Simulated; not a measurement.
**YNi₂B₂C (I4/mmm)**

All numbers below come from DFT PBEsol, scalar-relativistic, plane waves, PAW.

Cutoff 420 eV; k points 14×14×14 on the computed 6-atom cell (Γ-centred); Gaussian smearing, width 0.10 eV; no spin polarisation.

The structure is relaxed at this level of theory with its symmetry kept. Whether it is the stable form of this composition wasn't checked.

```cif
data_structure
_symmetry_space_group_name_H-M 'P 1'
_symmetry_Int_Tables_number 1
_cell_length_a 5.7276
_cell_length_b 5.7276
_cell_length_c 5.7276
_cell_angle_alpha 144.401
_cell_angle_beta 144.401
_cell_angle_gamma 51.228
_cell_volume 63.33
loop_
_atom_site_label
_atom_site_type_symbol
_atom_site_fract_x
_atom_site_fract_y
_atom_site_fract_z
_atom_site_occupancy
Y1 Y 0.50000 0.50000 0.00000 1
Ni1 Ni 0.75000 0.25000 0.50000 1
Ni2 Ni 0.25000 0.75000 0.50000 1
B1 B 0.14448 0.14448 0.00000 1
B2 B 0.85552 0.85552 0.00000 1
C1 C 0.00000 0.00000 0.00000 1
```

* Space group: I4/mmm (No. 139)
* Volume per atom: 10.55 Å³
* Formation energy from the elements' standard states (uncorrected): -0.558 eV/atom
* Kohn–Sham band gap: none (metal)
* Density of states at the Fermi level: 3.80 states/eV per cell
* Löwdin character within 0.5 eV of the Fermi level: Ni 3d 42 %, Y 4d 21 %, B 2p 18 %, B 2s 7 %, unprojected 4 %
* Bulk modulus: 200 GPa
* Its pressure derivative: 4.2
* Bader charges (e): Y (1 in the cell) 1.75, Ni (2 in the cell) -0.19, B (2 in the cell) 0.50, C (1 in the cell) -2.37

Spin polarisation was left out, and a magnetic state may lie lower.

A ferromagnetic start lost its moments in a first run, so spin was left out; other magnetic orders weren't tried.

Time and hardware: 10 of the runs behind this took 0.39 s to 1.8 min of wall time each (median 52 s), on 1 to 8 threads of Arm Neoverse V2 (where recorded). For example: PBEsol fixed-volume relaxation (4 runs), 47 to 72 s each on 2 threads; PBEsol single point, 90 s on 2 threads; PBEsol cell relaxation, 1.8 min on 2 threads. The times give a sense of scale, and aren't a controlled comparison. Some hosts were shared, and the program was a development build.
